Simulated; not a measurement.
The system is Si2Ni.

```
Ni Si
1.0
     0.00000    2.70300    2.70300
     2.70300    0.00000    2.70300
     2.70300    2.70300    0.00000
Ni Si
1 2
Direct
  0.00000 0.00000 0.00000
  0.75000 0.75000 0.75000
  0.25000 0.25000 0.25000
```

Base run:

```yaml
Program: an electronic-structure code
Functional: r2SCAN
Potentials_or_basis: all-electron LAPW, scalar-relativistic
Cutoff: 269 eV (chosen from the basis error)
Basis_error_allowed: 0.002 eV/atom
k_mesh: 9 × 9 × 9
Occupations: fermi-dirac, width 0.05 eV
Spin: collinear spin, ferromagnetic start
Starting_moments: "[1.0, 0.0, 0.0] μB"
```

Its results: pressure -1.5 GPa; net moment 0.00 μB per cell.

Question: After a change of settings the same cell gave: pressure -4.3 GPa; net moment 0.00 μB per cell. Which change was it?
A. functional from r2SCAN to LDA
B. functional from r2SCAN to PBE
C. functional from r2SCAN to PBEsol

Answer: A.

Caveats: the starting moments weren't kept.

Timing: 4 timed runs behind this (inputs of 3 atoms) took 11 to 18 s of wall time each, on 4 threads of Intel Xeon Platinum 8488C (Sapphire Rapids). The hosts were shared, and the program was a development build.
